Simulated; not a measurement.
All numbers below come from an electronic-structure code, DFT PBE, scalar-relativistic, plane waves, PAW. All cells share a 420 eV cutoff and Γ-centred k meshes spaced about 0.3 Å⁻¹ or finer (0.25 for metals, 2π included). No spin polarisation in the final relaxations.

Temperature and zero-point effects are left out. All come from trial cells, and lower structures may exist.

**Question.** Order these relaxed structures of SrPd5 by energy, lowest first, with the energy over the lowest of them.
A.

```xyz
6
Lattice="0.0000 3.8142 3.8142 3.8142 0.0000 3.8142 3.8142 3.8142 0.0000" Properties=species:S:1:pos:R:3 pbc="T T T"
Sr    1.9071    1.9071    1.9071
Pd    6.6700    6.6700    6.6700
Pd    4.7726    4.7726    6.6700
Pd    4.7726    6.6700    4.7726
Pd    6.6700    4.7726    4.7726
Pd    3.8142    3.8142    3.8142
```

B.

```xyz
6
Lattice="2.6056 1.5043 5.3221 -2.6056 1.5043 5.3221 0.0000 -3.0087 5.3221" Properties=species:S:1:pos:R:3 pbc="T T T"
Sr    0.0000    0.0000    0.0000
Pd    0.0000   -1.5043    2.6611
Pd    1.3028    0.7522    2.6611
Pd   -1.3028    0.7522    2.6611
Pd    0.0000    0.0000    9.2992
Pd    0.0000    0.0000    6.6672
```

C.

```xyz
6
Lattice="5.4597 0.0000 0.0000 -2.7298 4.7282 0.0000 0.0000 0.0000 4.4339" Properties=species:S:1:pos:R:3 pbc="T T T"
Sr    0.0000    0.0000    0.0000
Pd    2.7298    1.5761    0.0000
Pd    2.7298    0.0000    2.2170
Pd    1.3649    2.3641    2.2170
Pd   -1.3649    2.3641    2.2170
Pd    0.0000    3.1522    0.0000
```

**Answer.** C (0 meV/atom), A (106 meV/atom), B (327 meV/atom). Forms: C CaCu5 type, P6/mmm; A F-43m; B R-3m. Counting all near atoms (those within 1.25 times the shortest distance at each site; a plus sign parts nearer from farther groups; a slash parts the counts of unlike sites): C has Sr 6+12, Pd 8/6+6; A has Sr 16, Pd 6+6/16; B has Sr 12, Pd 1+6/4+6.

With atoms moved at random, P6/mmm came back. Without a clear test, and held by symmetry: F-43m and R-3m. The P6/mmm cell has the structure into which a cell as deposited in COD relaxes. Some types were kept out of the candidates beforehand, so the set may lack a known form.

Cost: 8 of the runs behind this (inputs of 6 atoms; 1 unconverged or failed) lasted 36 s to 3.5 min of wall time each (median 1.8 min), on one thread of Intel Xeon at 2.5 GHz (Skylake/Cascade Lake). Launch command: `dft run input.yaml --threads 1 --pin off --max-ram 2560MiB --backend cpu --events-out ev --progress --plain --runs-dir out`. The hosts were shared, and the program was a development build.
